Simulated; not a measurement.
A (111) slab of TiO (C2/m (No. 12)), 7 planes, outer planes TiO (top) and TiO (bottom), with 34 atoms (Ti17O17) in a surface cell of A = 36.650 Å², as cut from the bulk:

```yaml
crystal:
  lattice:
    - [5.10749, 0.00000, 0.00000]
    - [-0.10896, 7.17574, 0.00000]
    - [0.00000, 0.00000, 24.02318]
  atoms:
    - { symbol: Ti, position: [0.01913, 0.00036, 0.31220] }
    - { symbol: O, position: [0.66948, 0.83645, 0.31486] }
    - { symbol: O, position: [0.98156, 0.49666, 0.31588] }
    - { symbol: Ti, position: [0.63191, 0.33275, 0.31855] }
    - { symbol: O, position: [0.82606, 0.16088, 0.37500] }
    - { symbol: Ti, position: [0.16035, 0.33024, 0.37554] }
    - { symbol: Ti, position: [0.48828, 0.99983, 0.37692] }
    - { symbol: O, position: [0.48828, 0.49983, 0.37692] }
    - { symbol: Ti, position: [0.81622, 0.66942, 0.37829] }
    - { symbol: O, position: [0.15050, 0.83879, 0.37883] }
    - { symbol: Ti, position: [0.34465, 0.66692, 0.43528] }
    - { symbol: O, position: [0.99500, 0.50301, 0.43795] }
    - { symbol: O, position: [0.30709, 0.16322, 0.43897] }
    - { symbol: Ti, position: [0.95744, 0.99930, 0.44163] }
    - { symbol: O, position: [0.15158, 0.82744, 0.49808] }
    - { symbol: Ti, position: [0.48587, 0.99680, 0.49863] }
    - { symbol: Ti, position: [0.81380, 0.66639, 0.50000] }
    - { symbol: O, position: [0.81380, 0.16639, 0.50000] }
    - { symbol: Ti, position: [0.14174, 0.33598, 0.50137] }
    - { symbol: O, position: [0.47603, 0.50534, 0.50192] }
    - { symbol: Ti, position: [0.67017, 0.33348, 0.55837] }
    - { symbol: O, position: [0.32052, 0.16956, 0.56103] }
    - { symbol: O, position: [0.63261, 0.82977, 0.56205] }
    - { symbol: Ti, position: [0.28296, 0.66586, 0.56472] }
    - { symbol: O, position: [0.47710, 0.49399, 0.62117] }
    - { symbol: Ti, position: [0.81139, 0.66336, 0.62171] }
    - { symbol: Ti, position: [0.13933, 0.33295, 0.62308] }
    - { symbol: O, position: [0.13933, 0.83295, 0.62308] }
    - { symbol: Ti, position: [0.46726, 0.00254, 0.62446] }
    - { symbol: O, position: [0.80155, 0.17190, 0.62500] }
    - { symbol: Ti, position: [0.99570, 0.00003, 0.68145] }
    - { symbol: O, position: [0.64604, 0.83612, 0.68412] }
    - { symbol: O, position: [0.95813, 0.49633, 0.68514] }
    - { symbol: Ti, position: [0.60848, 0.33242, 0.68780] }
```

All numbers below come from DFT PBE, scalar-relativistic, plane waves, PAW. Cutoff 420 eV; k points 7×5×1 on the computed 34-atom cell (Γ-centred); Gaussian smearing, width 0.10 eV; no spin polarisation.

Against the same 34 atoms in the bulk, the slab as cut lies 11.821 eV higher and the relaxed slab 9.506 eV higher.

Question: Work out the surface energy before and after relaxation.

Answer: The slab has two faces, so γ = (E_slab − N·E_bulk)/(2A), the mean of both. As cut: 11.821/(2 × 36.650) = 0.1613 eV/Å², and 1 eV/Å² = 16.02 J/m², so γ = 2.58 J/m². Relaxed: 9.506/(2 × 36.650) = 0.1297 eV/Å² = 2.08 J/m². Relaxation recovers 20 % of the cost of cutting.

Question: What is the ideal work of this cut, per area?

Answer: Griffith's ideal work is 2γ: 5.17 J/m² if the new faces stay rigid, 4.16 J/m² if they relax. One thickness was run, 7 planes, so γ can still shift with it.

Spin polarisation was left out, and a magnetic state may lie lower.

The reference crystal is a form of TiO, which isn't its usual structure.

Wall-clock times, where recorded: PBE cell relaxation (10 atoms), 1.7 min on 2 threads of Intel Xeon Platinum 8488C (Sapphire Rapids); PBE single point (2 runs, 10 to 34 atoms), 19 s to 3.2 min each on 4 threads of Arm Neoverse V2; PBE relaxation (34 atoms), 20 min on 4 threads of Arm Neoverse V2. Launch command of the longest: `dft run input.yaml --threads 4 --pin off --max-ram 10240MiB --backend cpu --events-out ev --progress --plain --runs-dir out`. The times give a sense of scale, and aren't a controlled comparison. The hosts were shared, and the program was a development build.
